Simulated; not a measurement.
# Cost of a DFT run on CaZrS3

```yaml
crystal:
  lattice:
    - [7.082334, 0.0, 0.0]
    - [0.0, 9.662054, 0.0]
    - [0.0, 0.0, 6.5877]
  atoms:
    - { symbol: Ca, position: [0.09278, 0.25, 0.033387] }
    - { symbol: Ca, position: [0.40722, 0.75, 0.533387] }
    - { symbol: Ca, position: [0.59278, 0.25, 0.466613] }
    - { symbol: Ca, position: [0.90722, 0.75, 0.966613] }
    - { symbol: Zr, position: [0.0, 0.0, 0.5] }
    - { symbol: Zr, position: [0.5, 0.0, 0.0] }
    - { symbol: Zr, position: [0.5, 0.5, 0.0] }
    - { symbol: Zr, position: [0.0, 0.5, 0.5] }
    - { symbol: S, position: [0.190566, 0.56411, 0.816615] }
    - { symbol: S, position: [0.309434, 0.43589, 0.316615] }
    - { symbol: S, position: [0.690566, 0.93589, 0.683385] }
    - { symbol: S, position: [0.809434, 0.06411, 0.183385] }
    - { symbol: S, position: [0.809434, 0.43589, 0.183385] }
    - { symbol: S, position: [0.690566, 0.56411, 0.683385] }
    - { symbol: S, position: [0.309434, 0.06411, 0.316615] }
    - { symbol: S, position: [0.190566, 0.93589, 0.816615] }
    - { symbol: S, position: [0.965508, 0.25, 0.625417] }
    - { symbol: S, position: [0.534492, 0.75, 0.125417] }
    - { symbol: S, position: [0.465508, 0.25, 0.874583] }
    - { symbol: S, position: [0.034492, 0.75, 0.374583] }
kpoints:
  mp_grid: { grid: [4, 3, 4] }
scf:
  occupations: { method: fermi_dirac, width: 0.02 }
hamiltonian:
  xc: pbe
  pseudopotentials: { kind: paw }
output:
  forces: true
  stress: true
  populations: true
  efg:
    quadrupole_moments_barn: { Ca: -0.0408, Zr: -0.176, S: -0.0694 }
    contact_densities: true
```

```sh
dft run input.yaml --threads 1 --pin off --max-ram 2560MiB --backend cpu --events-out ev --progress --plain --runs-dir out
```

It runs on 1 thread of Intel Xeon Platinum 8375C CPU @ 2.90GHz (Ice Lake) (x86_64; 32 cores open to the job, memory cap 2.5 GiB, no GPU), a shared host with a load of 0.3 a core.

Q: Estimate the wall time and the peak memory.

A: About 56 s of wall time (56 s of CPU time) and 1.1 GiB. The run holds 160 valence electrons in 100 bands, about 8793 plane waves a k-point and 18 irreducible k-points, and took 6 SCF iterations. Times on a shared host vary by tens of per cent.
